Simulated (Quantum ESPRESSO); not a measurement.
# GaN (P6_3mc) in Quantum ESPRESSO: settings compared

The runs below take GaN through single point, with PBE, SCAN0.

Everything below comes from runs of Quantum ESPRESSO 7.5. Logs are shortened: lines on timing, memory, paths and dates and some standing lists are left out, and cuts for length are marked.

**Experimental background.**

“Studying electronic properties in GaN without electrical contacts using γ-γ vs e−-γ Perturbed Angular Correlations”, 2019, pmc:6823545 quotes, for a bulk crystal of GaN: band gap 3.503 ± 0.005 eV (direct).

The runs below are set against these values where they give the same quantity.

## Step 1: Starting point

It takes space group P6_3mc (No. 186, hexagonal). Conventional cell: a = 3.180 Å, b = 3.180 Å, c = 5.166 Å, α = 90.00°, β = 90.00°, γ = 120.00°. Ga (site symmetry 3m) has 4 N at 1.94 to 1.95 Å as nearest neighbours. Around N (site symmetry 3m) lie 4 Ga at 1.94 to 1.95 Å.

## Step 2: Single point, PBE

The input, pw.in:

```
&CONTROL
  calculation = 'scf'
  prefix = 'pwscf'
  outdir = './tmp'
  pseudo_dir = './pseudo'
  tprnfor = .true.
  tstress = .true.
  disk_io = 'nowf'
/
&SYSTEM
  ibrav = 0
  nat = 4
  ntyp = 2
  ecutwfc = 70
  nbnd = 26
  occupations = 'smearing'
  smearing = 'fd'
  degauss = 0.00367493
/
&ELECTRONS
  conv_thr = 8d-10
  electron_maxstep = 120
  mixing_beta = 0.5
/
ATOMIC_SPECIES
Ga    69.7230 Ga_ONCV_PBE-1.2.upf
N     14.0070 N_ONCV_PBE-1.2.upf
CELL_PARAMETERS angstrom
   3.1800000000    0.0000000000    0.0000000000
  -1.5900000000    2.7539607840    0.0000000000
   0.0000000000    0.0000000000    5.1660000000
ATOMIC_POSITIONS crystal
Ga     0.6666666667    0.3333333333    0.5000000000
Ga     0.3333333333    0.6666666667    0.0000000000
N      0.6666666667    0.3333333333    0.8750000000
N      0.3333333333    0.6666666667    0.3750000000
K_POINTS automatic
6 6 4 0 0 0
```

Potentials or basis: SG15 PBE 1.2.

Started as:

```console
OMP_NUM_THREADS=1 mpirun -n 2 pw.x -nk 2 -in pw.in > pw.out
```

pw.out:

```text
This program is part of the open-source Quantum ESPRESSO suite
     for quantum simulation of materials; please cite
[... 6 lines left out ...]
     using ibrav=0 with symmetry is DISCOURAGED, use correct ibrav instead

     K-points division:     npool     =       2
     Subspace diagonalization in iterative solution of the eigenvalue problem:
     a serial algorithm will be used

     G-vector sticks info
     --------------------
     sticks:   dense  smooth     PW     G-vecs:    dense   smooth      PW
     Sum         691     691    211                24141    24141    3971

     Using Slab Decomposition

     bravais-lattice index     =            0
     lattice parameter (alat)  =       6.0093  a.u.
     unit-cell volume          =     305.3064 (a.u.)^3
     number of atoms/cell      =            4
     number of atomic types    =            2
     number of electrons       =        36.00
     number of Kohn-Sham states=           26
     kinetic-energy cutoff     =      70.0000  Ry
     charge density cutoff     =     280.0000  Ry
     scf convergence threshold =      8.0E-10
     mixing beta               =       0.5000
     number of iterations used =            8  plain     mixing
     Exchange-correlation= PBE
                           (   1   4   3   4   0   0   0)

     celldm(1)=   6.009329  celldm(2)=   0.000000  celldm(3)=   0.000000
     celldm(4)=   0.000000  celldm(5)=   0.000000  celldm(6)=   0.000000

     crystal axes: (cart. coord. in units of alat)
               a(1) = (   1.000000   0.000000   0.000000 )
               a(2) = (  -0.500000   0.866025   0.000000 )
               a(3) = (   0.000000   0.000000   1.624528 )

     reciprocal axes: (cart. coord. in units 2 pi/alat)
               b(1) = (  1.000000  0.577350 -0.000000 )
               b(2) = (  0.000000  1.154701  0.000000 )
               b(3) = (  0.000000 -0.000000  0.615563 )

     PseudoPot. # 1 for Ga read from file:
     Ga_ONCV_PBE-1.2.upf
     Pseudo is Norm-conserving, Zval = 13.0
     Generated using ONCVPSP code by D. R. Hamann
     Using radial grid of  602 points,  6 beta functions with:
                l(1) =   0
                l(2) =   0
                l(3) =   1
                l(4) =   1
                l(5) =   2
                l(6) =   2

     PseudoPot. # 2 for N  read from file:
     N_ONCV_PBE-1.2.upf
     Pseudo is Norm-conserving, Zval =  5.0
     Generated using ONCVPSP code by D. R. Hamann
     Using radial grid of  602 points,  4 beta functions with:
                l(1) =   0
                l(2) =   0
                l(3) =   1
                l(4) =   1

     atomic species   valence    mass     pseudopotential
     Ga               13.00    69.72300     Ga( 1.00)
     N                 5.00    14.00700     N ( 1.00)

     12 Sym. Ops. (no inversion) found ( 6 have fractional translation)

   Cartesian axes

     site n.     atom                  positions (alat units)
         1        Ga     tau(   1) = (   0.5000000   0.2886751   0.8122642  )
         2        Ga     tau(   2) = (  -0.0000000   0.5773503   0.0000000  )
         3        N      tau(   3) = (   0.5000000   0.2886751   1.4214623  )
         4        N      tau(   4) = (  -0.0000000   0.5773503   0.6091981  )

     number of k points=    21  Fermi-Dirac smearing, width (Ry)=  0.0037
                       cart. coord. in units 2pi/alat
        k(    1) = (   0.0000000   0.0000000   0.0000000), wk =   0.0138889
        k(    2) = (   0.0000000   0.0000000   0.1538908), wk =   0.0277778
        k(    3) = (   0.0000000   0.0000000  -0.3077816), wk =   0.0138889
        k(    4) = (   0.0000000   0.1924501   0.0000000), wk =   0.0833333
        k(    5) = (   0.0000000   0.1924501   0.1538908), wk =   0.1666667
        k(    6) = (   0.0000000   0.1924501  -0.3077816), wk =   0.0833333
        k(    7) = (   0.0000000   0.3849002   0.0000000), wk =   0.0833333
        k(    8) = (   0.0000000   0.3849002   0.1538908), wk =   0.1666667
        k(    9) = (   0.0000000   0.3849002  -0.3077816), wk =   0.0833333
        k(   10) = (   0.0000000  -0.5773503   0.0000000), wk =   0.0416667
        k(   11) = (   0.0000000  -0.5773503   0.1538908), wk =   0.0833333
        k(   12) = (   0.0000000  -0.5773503  -0.3077816), wk =   0.0416667
        k(   13) = (   0.1666667   0.2886751   0.0000000), wk =   0.0833333
        k(   14) = (   0.1666667   0.2886751   0.1538908), wk =   0.1666667
        k(   15) = (   0.1666667   0.2886751  -0.3077816), wk =   0.0833333
        k(   16) = (   0.1666667   0.4811252   0.0000000), wk =   0.1666667
        k(   17) = (   0.1666667   0.4811252   0.1538908), wk =   0.3333333
        k(   18) = (   0.1666667   0.4811252  -0.3077816), wk =   0.1666667
        k(   19) = (   0.3333333   0.5773503   0.0000000), wk =   0.0277778
        k(   20) = (   0.3333333   0.5773503   0.1538908), wk =   0.0555556
        k(   21) = (   0.3333333   0.5773503  -0.3077816), wk =   0.0277778

     Dense  grid:    24141 G-vectors     FFT dimensions: (  36,  36,  54)

     Initial potential from superposition of free atoms

     starting charge      35.8431, renormalised to      36.0000
     Starting wfcs are random

     Self-consistent Calculation

     iteration #  1     ecut=    70.00 Ry     beta= 0.50
     Davidson diagonalization with overlap
     ethr =  1.00E-02,  avg # of iterations = 11.4

     total energy              =    -302.16462592 Ry
     estimated scf accuracy    <       1.05091749 Ry

     iteration #  2     ecut=    70.00 Ry     beta= 0.50
     Davidson diagonalization with overlap
     ethr =  2.92E-03,  avg # of iterations =  2.0

     total energy              =    -302.48917256 Ry
     estimated scf accuracy    <       0.19216369 Ry

     iteration #  3     ecut=    70.00 Ry     beta= 0.50
     Davidson diagonalization with overlap
     ethr =  5.34E-04,  avg # of iterations =  2.0

     total energy              =    -302.52199965 Ry
     estimated scf accuracy    <       0.00749716 Ry

     iteration #  4     ecut=    70.00 Ry     beta= 0.50
     Davidson diagonalization with overlap
     ethr =  2.08E-05,  avg # of iterations =  4.1

     total energy              =    -302.52263912 Ry
     estimated scf accuracy    <       0.00037013 Ry

     iteration #  5     ecut=    70.00 Ry     beta= 0.50
     Davidson diagonalization with overlap
     ethr =  1.03E-06,  avg # of iterations =  3.0

     total energy              =    -302.52272349 Ry
     estimated scf accuracy    <       0.00000715 Ry

     iteration #  6     ecut=    70.00 Ry     beta= 0.50
     Davidson diagonalization with overlap
     ethr =  1.99E-08,  avg # of iterations =  3.3

     total energy              =    -302.52272701 Ry
     estimated scf accuracy    <       0.00000187 Ry

     iteration #  7     ecut=    70.00 Ry     beta= 0.50
     Davidson diagonalization with overlap
     ethr =  5.19E-09,  avg # of iterations =  2.0

     total energy              =    -302.52272728 Ry
     estimated scf accuracy    <       0.00000006 Ry

     iteration #  8     ecut=    70.00 Ry     beta= 0.50
     Davidson diagonalization with overlap
     ethr =  1.59E-10,  avg # of iterations =  3.1

     total energy              =    -302.52272731 Ry
     estimated scf accuracy    <       0.00000003 Ry

     iteration #  9     ecut=    70.00 Ry     beta= 0.50
     Davidson diagonalization with overlap
     ethr =  7.48E-11,  avg # of iterations =  2.0

     End of self-consistent calculation

          k = 0.0000 0.0000 0.0000 (  3013 PWs)   bands (ev):

    -5.1373  -4.2362  -2.6811  -2.6608  -2.6608  -2.5977  -2.5977  -2.4100
    -2.4100  -2.3103  -2.3103  -1.0086   3.7645   9.8332   9.8332  10.8300
    10.8907  10.8907  12.9154  15.2372  20.1623  20.8578  20.8578  21.7897
    22.7028  22.7028

          k = 0.0000 0.0000 0.1539 (  2966 PWs)   bands (ev):

    -4.9596  -4.3044  -2.6567  -2.6567  -2.6229  -2.6118  -2.6118  -2.3900
    -2.3900  -2.3196  -2.3196  -1.5773   4.8352   9.3490   9.9818   9.9818
    10.7293  10.7293  14.0909  15.3443  19.7773  20.5705  20.9433  20.9433
    22.1831  22.1831

          k = 0.0000 0.0000-0.3078 (  2990 PWs)   bands (ev):

    -4.5726  -4.5726  -2.6394  -2.6394  -2.6394  -2.6394  -2.3505  -2.3505
    -2.3505  -2.3505  -2.3182  -2.3182   7.0279   7.0279  10.3486  10.3486
    10.3486  10.3486  15.2278  15.2278  19.4688  19.4688  21.3774  21.3774
    21.3774  21.3774

          k = 0.0000 0.1925 0.0000 (  3002 PWs)   bands (ev):

    -4.8840  -4.1791  -2.6474  -2.6268  -2.5835  -2.5474  -2.5473  -2.4313
    -2.4086  -2.3465  -2.3044  -0.8192   4.1527   8.1535   9.1815   9.3226
    10.5404  10.6534  14.4211  16.5097  19.1123  19.8744  21.4388  21.4412
    22.4196  23.2048

          k = 0.0000 0.1925 0.1539 (  3004 PWs)   bands (ev):

    -4.7320  -4.2250  -2.6389  -2.6189  -2.5897  -2.5625  -2.5218  -2.3933
    -2.3903  -2.3461  -2.3169  -1.3483   5.0793   8.2831   8.6108   9.5012
    10.1741  10.4396  14.9912  16.5809  18.8200  19.4945  20.9026  21.5626
    21.8386  22.7737

          k = 0.0000 0.1925-0.3078 (  3012 PWs)   bands (ev):

    -4.4205  -4.4205  -2.6142  -2.6142  -2.5945  -2.5945  -2.4345  -2.4345
    -2.3509  -2.3509  -2.0733  -2.0733   6.8638   6.8638   9.2394   9.2394
     9.9529   9.9529  16.1238  16.1238  18.7020  18.7020  21.1331  21.1331
    22.0356  22.0356

          k = 0.0000 0.3849 0.0000 (  3024 PWs)   bands (ev):

    -4.4266  -4.1038  -2.6101  -2.5915  -2.5132  -2.4495  -2.4480  -2.4126
    -2.3646  -2.2937  -1.9776  -0.4484   4.9004   5.9674   6.9942   8.4858
     9.5891  10.1527  15.8417  16.7009  17.6549  19.4038  21.2989  21.5577
    22.5762  24.2906

          k = 0.0000 0.3849 0.1539 (  3017 PWs)   bands (ev):

    -4.3422  -4.1151  -2.6183  -2.5693  -2.5454  -2.4663  -2.4486  -2.3962
    -2.3571  -2.3075  -1.8571  -0.8144   4.9100   6.1855   7.1804   8.7012
     9.6940   9.8720  15.3840  16.6670  18.1533  19.1469  20.9661  21.9562
    21.9793  23.8980

          k = 0.0000 0.3849-0.3078 (  3020 PWs)   bands (ev):

    -4.1904  -4.1904  -2.6023  -2.6023  -2.5161  -2.5161  -2.4145  -2.4145
    -2.3355  -2.3355  -1.4506  -1.4506   5.4002   5.4002   8.7877   8.7877
     9.2550   9.2550  15.8289  15.8289  18.7772  18.7772  20.9487  20.9487
    22.9500  22.9500

          k = 0.0000-0.5774 0.0000 (  3026 PWs)   bands (ev):

    -4.2537  -4.0836  -2.6136  -2.5895  -2.4947  -2.4506  -2.4032  -2.3967
    -2.3209  -2.2850  -1.1333  -0.5765   4.4189   5.6121   6.6294   8.1214
     8.6366   9.9078  15.9968  16.5378  16.9913  19.5817  21.3141  21.3526
    23.4162  24.3757

          k = 0.0000-0.5774 0.1539 (  3022 PWs)   bands (ev):

    -4.2028  -4.0826  -2.6265  -2.5603  -2.5378  -2.4540  -2.4250  -2.3557
    -2.3193  -2.2974  -1.0754  -0.6737   4.1444   5.0076   7.5631   8.3500
     9.1720   9.6031  15.2613  16.0356  18.5289  18.8201  21.2701  21.7773
    21.8711  24.4622

          k = 0.0000-0.5774-0.3078 (  3020 PWs)   bands (ev):

    -4.1159  -4.1159  -2.6163  -2.6163  -2.4899  -2.4899  -2.3799  -2.3799
    -2.3132  -2.3132  -0.8974  -0.8974   4.2619   4.2619   8.9398   8.9398
     8.9722   8.9722  15.3530  15.3530  18.7593  18.7593  20.9422  20.9422
    23.1774  23.1774

          k = 0.1667 0.2887 0.0000 (  3010 PWs)   bands (ev):

    -4.5285  -4.1184  -2.6155  -2.5920  -2.5239  -2.4997  -2.4505  -2.3897
    -2.3782  -2.3306  -2.1645  -0.5176   4.7989   6.8174   7.2143   8.4811
     9.8761   9.9596  15.9167  17.8420  18.2122  18.6007  21.0229  21.2279
    22.0041  24.3167

          k = 0.1667 0.2887 0.1539 (  3030 PWs)   bands (ev):

    -4.4261  -4.1365  -2.5983  -2.5951  -2.5385  -2.5248  -2.4291  -2.4236
    -2.3556  -2.3390  -2.0528  -0.9495   5.2277   6.8808   7.4431   8.4346
     9.5643   9.9519  15.9304  17.5952  18.2323  18.7691  20.5748  21.1228
    22.1164  23.6131

          k = 0.1667 0.2887-0.3078 (  3016 PWs)   bands (ev):

    -4.2364  -4.2364  -2.5781  -2.5781  -2.5506  -2.5506  -2.4451  -2.4451
    -2.3406  -2.3406  -1.6455  -1.6455   6.0443   6.0443   8.7567   8.7567
     9.0722   9.0722  16.6264  16.6264  18.6242  18.6242  20.5759  20.5759
    22.7336  22.7336

          k = 0.1667 0.4811 0.0000 (  3017 PWs)   bands (ev):

    -4.2419  -4.0886  -2.6370  -2.5536  -2.4650  -2.4503  -2.4289  -2.4079
    -2.3465  -2.3109  -1.3015  -0.3631   4.8605   5.8241   6.6642   7.2367
     8.8476   9.1221  16.7212  17.3224  17.7394  19.3198  20.6429  21.3733
    22.6769  24.4919

          k = 0.1667 0.4811 0.1539 (  3020 PWs)   bands (ev):

    -4.1922  -4.0847  -2.6062  -2.5712  -2.5166  -2.4519  -2.4296  -2.3868
    -2.3385  -2.3284  -1.2042  -0.5392   4.5897   5.3885   7.1056   7.8794
     8.6792   9.3753  16.2103  17.4063  18.1938  19.0911  20.3898  20.6746
    22.8631  24.2452

          k = 0.1667 0.4811-0.3078 (  3030 PWs)   bands (ev):

    -4.1108  -4.1108  -2.5811  -2.5811  -2.5101  -2.5101  -2.4076  -2.4076
    -2.3310  -2.3310  -0.9133  -0.9133   4.7215   4.7215   7.8195   7.8195
     9.2182   9.2182  16.3917  16.3917  19.0559  19.0559  20.0652  20.0652
    23.4112  23.4112

          k = 0.3333 0.5774 0.0000 (  3006 PWs)   bands (ev):

    -4.1229  -4.1229  -2.6660  -2.4574  -2.4574  -2.4397  -2.4245  -2.4245
    -2.3781  -2.3288  -0.5849  -0.5849   5.5524   5.5524   5.5679   7.8590
     7.8590   8.1829  16.0476  18.7937  18.7937  19.3339  20.8380  20.8380
    23.5757  23.5757

          k = 0.3333 0.5774 0.1539 (  3027 PWs)   bands (ev):

    -4.1000  -4.1000  -2.6256  -2.5115  -2.5115  -2.4485  -2.3840  -2.3840
    -2.3827  -2.3659  -0.5785  -0.5785   5.0542   5.0542   5.8690   7.6717
     8.6721   8.6721  16.8073  18.1841  18.1841  19.1175  20.2248  20.2248
    24.0919  24.5480

          k = 0.3333 0.5774-0.3078 (  3042 PWs)   bands (ev):

    -4.0764  -4.0764  -2.5445  -2.5445  -2.5260  -2.5260  -2.3901  -2.3901
    -2.3649  -2.3649  -0.5720  -0.5720   4.7047   4.7047   6.6769   6.6769
     9.3916   9.3916  17.4201  17.4201  18.2392  18.2392  20.0159  20.0159
    24.9657  24.9657

     the Fermi energy is    11.9796 ev

!    total energy              =    -302.52272731 Ry
     estimated scf accuracy    <          1.0E-10 Ry
     smearing contrib. (-TS)   =      -0.00000000 Ry
     internal energy E=F+TS    =    -302.52272731 Ry

     The total energy is F=E-TS. E is the sum of the following terms:
     one-electron contribution =    -106.62221616 Ry
     hartree contribution      =      84.69766520 Ry
     xc contribution           =     -46.59122798 Ry
     ewald contribution        =    -234.00694837 Ry

     convergence has been achieved in   9 iterations

     Forces acting on atoms (cartesian axes, Ry/au):

     atom    1 type  1   force =     0.00000000    0.00000000   -0.00572023
     atom    2 type  1   force =     0.00000000    0.00000000   -0.00572023
     atom    3 type  2   force =     0.00000000    0.00000000    0.00572023
     atom    4 type  2   force =     0.00000000    0.00000000    0.00572023

     Total force =     0.011440     Total SCF correction =     0.000005

     Computing stress (Cartesian axis) and pressure

          total   stress  (Ry/bohr**3)                   (kbar)     P=       51.40
   0.00030482   0.00000000  -0.00000000           44.84        0.00       -0.00
   0.00000000   0.00030482  -0.00000000            0.00       44.84       -0.00
   0.00000000   0.00000000   0.00043861            0.00        0.00       64.52

=------------------------------------------------------------------------------=
   JOB DONE.
=------------------------------------------------------------------------------=
```

It took 18 s on 2 MPI ranks of Arm Neoverse V1, shared host; peak memory 0.16 GiB.

Results:

```yaml
Free_energy: -4116.0314 eV
Largest_force: 0.147 eV/Å
Band_gap_on_the_k_mesh: 2.02 eV, direct
```

Forces in eV/Å, atoms in the order of the input:
```
Ga   0.000  0.000 -0.147
Ga   0.000  0.000 -0.147
N    0.000  0.000  0.147
N    0.000  0.000  0.147
```

Levels at points of the mesh, in eV from the valence-band top:
| k point | band 14 | band 15 | band 16 | band 17 | band 18 | band 19 | band 20 | band 21 | band 22 | band 23 |
| --- | --- | --- | --- | --- | --- | --- | --- | --- | --- | --- |
| (0.00, 0.00, 0.00) | -1.06 | -1.06 | -0.06 | 0.00 | 0.00 | 2.02 | 4.35 | 9.27 | 9.97 | 9.97 |
| (0.00, 0.00, -0.50) | -3.86 | -0.54 | -0.54 | -0.54 | -0.54 | 4.34 | 4.34 | 8.58 | 8.58 | 10.49 |
| (0.00, -0.50, 0.00) | -5.28 | -4.26 | -2.77 | -2.25 | -0.98 | 5.11 | 5.65 | 6.10 | 8.69 | 10.42 |
| (0.00, -0.50, -0.50) | -6.63 | -1.95 | -1.95 | -1.92 | -1.92 | 4.46 | 4.46 | 7.87 | 7.87 | 10.05 |

Caveat: the cutoff is too short for stress, so the log's stress isn't used.

(Continued in part 2 of 2.)
